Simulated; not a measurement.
ZnAg, one cell by several methods

```xyz
2
Lattice="3.1560 0.0000 0.0000 0.0000 3.1560 0.0000 0.0000 0.0000 3.1560" Properties=species:S:1:pos:R:3 pbc="T T T"
Zn    1.5780    1.5780    1.5780
Ag    0.0000    0.0000    0.0000
```

Atom numbers follow the list: Zn1, Ag2.

The cell is COD entry 9008800, as deposited and not checked against the literature; nothing was relaxed.

All numbers are computed: DFT, PBE, PAW with the program's default frozen-core files, scalar-relativistic; DFT, PBE, all-electron PAW with datasets made for the crystal, scalar-relativistic; DFT, PBE, all-electron LAPW, scalar-relativistic.

For PAW: a Γ-centred 10×10×10 k mesh, Fermi–Dirac smearing of 0.03 eV, cutoff 420 eV, no spin polarisation. The crystal-made all-electron datasets (AE datasets) take a cutoff of 260 eV at this cell. LAPW targets a basis error of 1 meV/atom. The runs share mesh, smearing and spin set-up. Plane-wave (PAW) pressures include the program's estimate of the Pulay term.

Stress and pressure are positive in compression.

Levels count from the Fermi level.

```tsv
quantity	PAW	AE datasets	LAPW
pressure (GPa)	2.55	2.55	2.55
highest filled level at X (eV)	-2.682	-2.681	-2.681
lowest empty level at X (eV)	10.415	10.416	10.416
highest filled level at M (eV)	-1.673	-1.673	-1.673
lowest empty level at M (eV)	1.341	1.342	1.342
```

PAW's pressure differs from the LAPW value by about 0.01 GPa or less.

Timing: 3 timed runs behind this (inputs of 2 atoms) took 9.5 to 13 s of wall time each, on one thread (processor not recorded). The program was a development build.
